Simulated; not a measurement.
Response of YTe to small distortions

```
Y Te
1.0
     0.00000    3.04750    3.04750
     3.04750    0.00000    3.04750
     3.04750    3.04750    0.00000
Y Te
1 1
Direct
  0.00000 0.00000 0.00000
  0.50000 0.50000 0.50000
```

Atoms are numbered in the order listed.

The cell is COD entry 9008769, as deposited and not checked against the literature; nothing was relaxed.

Spin polarisation is left out, and whether a magnetic state lies lower isn't shown here.

No spin–orbit coupling, which matters for the heavy atoms here.

All numbers below come from DFT, PBE, PAW with the program's default frozen-core files, scalar-relativistic.

Settings: a Γ-centred 12×12×12 k mesh, Fermi–Dirac smearing of 0.05 eV, cutoff 420 eV, no spin polarisation.

The unchanged cell is at 2.41 GPa.

In a metal, stresses and small energies carry noise from the k mesh.

x, y and z are the Cartesian axes of the cell as listed; fractional coordinates follow a strain, and an engineering shear is twice the off-diagonal strain component.

With z strained by +1.5 % at fixed volume: energy change +4.9 meV/atom; stress change (xx, yy, zz, yz, xz, xy) 1.33, 1.33, -2.38, 0.00, 0.00, 0.00 GPa, compression positive.

(1) With this change (equal xy, yz and zx engineering shear strains of +1 %), what becomes of the energy and stress?

(2) With this change (atom 1 (Y) moved by (0.0849, 0.0849, 0.0000) Å), what becomes of the energy and stress and forces?

(3) What force constant does this one finite step give for Y1 along its displacement (all its periodic images move with it)?

Answers

(1) Energy change +0.3 meV/atom; stress change (xx, yy, zz, yz, xz, xy) 0.01, 0.01, 0.01, -0.09, -0.09, -0.09 GPa, compression positive.

(2) Energy change +21.9 meV/atom; stress change (xx, yy, zz, yz, xz, xy) 0.66, 0.66, -0.11, 0.00, 0.00, -0.16 GPa, compression positive; change of the force on Y1 (-0.519, -0.519, 0.000) eV/Å.

(3) k = −ΔF·u/|u|² = 6.12 eV/Å², so the force pulls the atom back.

Cost: 4 timed runs behind this (inputs of 2 atoms) took 13 to 49 s of wall time each, on one thread of Arm Neoverse V1 (where recorded). Launch command: `dft run input.yaml --threads 1 --pin off --max-ram 2048MiB --backend cpu --events-out ev --progress --plain --runs-dir out`. Some hosts were shared with other jobs. The program was a development build.
